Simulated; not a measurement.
Input and command of a calculation (plane waves; scalar-relativistic PAW potentials unless the input names others):

```yaml
crystal:
  lattice:
    - [2.6542598518, 0.0, 0.0]
    - [-1.3271299259, 2.2986564599, 0.0]
    - [0.0, 0.0, 25.8359704695]
  atoms:
    - { symbol: Rh, position: [0.6666666667, 0.3333333333, 0.2902929468] }
    - { symbol: Rh, position: [0.3333333333, 0.6666666667, 0.3741757681] }
    - { symbol: Rh, position: [0.0, 0.0, 0.4580585894] }
    - { symbol: Rh, position: [0.6666666667, 0.3333333333, 0.5419414106] }
    - { symbol: Rh, position: [0.3333333333, 0.6666666667, 0.6258242319] }
    - { symbol: Rh, position: [0.0, 0.0, 0.7097070532] }
basis:
  ecutwfc: 420
kpoints:
  mp_grid: { grid: [15, 14, 2] }
hamiltonian:
  xc: lda
scf:
  occupations: { method: gaussian, width: 0.1 }
  max_iter: 60
output:
  forces: true
  eigenvalues: true
  stress: true
efield:
  axis: 3
  dipole_correction: true
  ramp_width: 0.04
```

```bash
dft run input.yaml --threads 4 --pin off --max-ram 8192MiB --backend cpu --events-out ev --progress --plain --runs-dir out
```

Abridged log:
```
Basis set: ecut = 420 eV, 3129 PW (Γ)
Bands: 62, of which v1, the nominal top of the filled ones, is band 51 counted from 1 (50 counted from 0)
Symmetry: 1 space group operations
k-points: 212 of 420 (time reversal used)
SCF iter   1: F=—  HF=-37669.928941 eV  |F-HF|=—  |Δ(HF+E_count)|=         —  Δρ=9.82e-3  dr2=3.30e-1  ethr=1.77e-3  p= 0.000 e·Å  D=-2.95e-14 V/Å  ΔV_dip=0.00 eV  dr2_dipole=3.79e-7  V_vac-E_F(+/−)=5.24/5.24 eV  ⟨swp⟩=8.3  Hψ=62436  notcnv=0  defer=110
efield: sawtooth ramp at fractional position 0.9800 (placed from the atoms, in the widest stretch of the axis that holds none; the zero of the levels goes with the place), width 0.0400; the density the first Hamiltonian is built on has a dipole p =  0.000 e·Å; the dipole correction subtracts the counter field D = -2.95e-14 V/Å, which shifts the + side's vacuum level by +0.00 eV against the − side's; the planar-averaged density in the ramp window peaks in size at 5.3e-5 e/Å³
SCF iter   2: F=—  HF=-37669.929053 eV  |F-HF|=—  |Δ(HF+E_count)|=   1.12e-4  Δρ=8.00e-3  dr2=1.31e-1  ethr=3.23e-4  p=0.000 e·Å  D=3.59e-6 V/Å  ΔV_dip= 0.00 eV  dr2_dipole=9.31e-7  V_vac-E_F(+/−)=5.57/5.57 eV  ⟨swp⟩=2.3  Hψ=24537  notcnv=0  defer=495
SCF iter   3: F=—  HF=-37669.904832 eV  |F-HF|=—  |Δ(HF+E_count)|=   2.42e-2  Δρ=9.60e-4  dr2=2.53e-3  ethr=1.28e-4  p=0.000 e·Å  D=1.14e-6 V/Å  ΔV_dip= 0.00 eV  dr2_dipole=1.92e-7  V_vac-E_F(+/−)=5.53/5.53 eV  ⟨swp⟩=2.7  Hψ=26162  notcnv=0  defer=495
SCF iter   4: F=—  HF=-37669.904787 eV  |F-HF|=—  |Δ(HF+E_count)|=   4.51e-5  Δρ=3.40e-4  dr2=7.61e-4  ethr=2.48e-6  p=0.000 e·Å  D=7.34e-7 V/Å  ΔV_dip= 0.00 eV  dr2_dipole=2.87e-8  V_vac-E_F(+/−)=5.53/5.53 eV  ⟨swp⟩=2.5  Hψ=22941  notcnv=0  defer=495
SCF iter   5: F=—  HF=-37669.904753 eV  |F-HF|=—  |Δ(HF+E_count)|=   3.31e-5  Δρ=1.71e-4  dr2=1.45e-4  ethr=7.46e-7  p=0.000 e·Å  D=3.93e-7 V/Å  ΔV_dip= 0.00 eV  dr2_dipole=3.18e-9  V_vac-E_F(+/−)=5.54/5.54 eV  ⟨swp⟩=2.0  Hψ=17445  notcnv=0  defer=495
SCF iter   6: F=—  HF=-37669.904761 eV  |F-HF|=—  |Δ(HF+E_count)|=   7.13e-6  Δρ=7.01e-5  dr2=1.94e-5  ethr=1.42e-7  p=0.000 e·Å  D=7.83e-8 V/Å  ΔV_dip= 0.00 eV  dr2_dipole=7.84e-11  V_vac-E_F(+/−)=5.55/5.55 eV  ⟨swp⟩=2.1  Hψ=18344  notcnv=0  defer=495
SCF iter   7: F=—  HF=-37669.904759 eV  |F-HF|=—  |Δ(HF+E_count)|=   1.23e-6  Δρ=2.12e-5  dr2=2.29e-6  ethr=1.90e-8  p=0.000 e·Å  D=1.78e-8 V/Å  ΔV_dip= 0.00 eV  dr2_dipole=9.48e-11  V_vac-E_F(+/−)=5.55/5.55 eV  ⟨swp⟩=1.8  Hψ=16100  notcnv=0  defer=444
SCF iter   8: F=-37669.904761 eV  HF=-37669.904760 eV  |F-HF|=1.40e-7  |Δ(HF+E_count)|=   1.01e-6  Δρ=7.34e-6  dr2=5.72e-8  ethr=9.80e-11  p= 0.000 e·Å  D=-8.58e-9 V/Å  ΔV_dip=0.00 eV  dr2_dipole=3.52e-11  V_vac-E_F(+/−)=5.55/5.55 eV  ⟨swp⟩=13.6  Hψ=73350  notcnv=0
SCF 1 converged in 8 iterations: F = -37669.904761 eV  dr2 = 5.72e-8
SCF converged after 8 iterations
Free energy (F): -37669.904761 eV
Harris-Foulkes:  -37669.904760 eV  (|F-HF|=1.40e-7)
Internal energy: -37669.865692 eV  (E = F + TS)
E sigma→0 (E₀):  -37669.885226 eV
Entropy (-TS):   -0.039069 eV (-6.511 meV/atom)
Fermi energy:    8.932741 eV
Dipole field:    D = 0.000009 V/Å  (p = 0.000008 e·Å, saw-weighted, corrected)
Work function:   Φ+ = 5.5493 eV   Φ− = 5.5495 eV
Levels:          The Fermi level and band energies are counted from a zero that moves with the ramp; work functions are not
--- Forces (eV/Å), atoms counted from 1 ---
  atom   1  Rh     0.00098524     0.00579587     0.36502517
  atom   2  Rh    -0.00053128    -0.00422361    -0.22872707
  atom   3  Rh    -0.00032981     0.00068444    -0.21912376
  atom   4  Rh     0.00032985    -0.00068451     0.21912329
  atom   5  Rh     0.00053133     0.00422368     0.22872734
  atom   6  Rh    -0.00098523    -0.00579591    -0.36502624
--- Stress (GPa, compression-positive) ---
       -3.562831       0.022753      -0.006662
        0.022754      -3.405460      -0.037566
       -0.006663      -0.037565      -2.023767
  P = ⅓ Tr σ = -2.9974 GPa (-29.974 kbar)
```

Task: What should be changed?

Result: The fault is a mesh that breaks the symmetry (kpoints.mp_grid.grid: [15, 15, 1] → [15, 14, 2], the first being the value of the sound run). Setting it back cures it. The log, from which this was withheld above, says: «Warning: crystal.symmetry: narrowed to the stabiliser of the k-point mesh — unitary ops 6 → 1; excluded 5 operations that carry a point of the 15×14×2 mesh (shift [0, 0, 0]) off the mesh (the run samples exactly the mesh kpoints.mp_grid names, as under crystal.symmetry.detect: false, and its converged state has the mesh's symmetry, not the crystal's; ε∞ …» The run converged all the same, with an energy at zero smearing 1.31 meV/atom below the reference's, pressure -3.00 GPa (averaged over a cell that holds vacuum), largest force 0.365 eV/Å, no gap on the mesh, so convergence alone doesn't show that an input is right. A reference run from the same start on usual settings converged with pressure -2.99 GPa (averaged over a cell that holds vacuum), largest force 0.374 eV/Å, no gap on the mesh.

The run took 41 s on 4 threads of Arm Neoverse V2, with other jobs on the host, peak memory 1.4 GiB.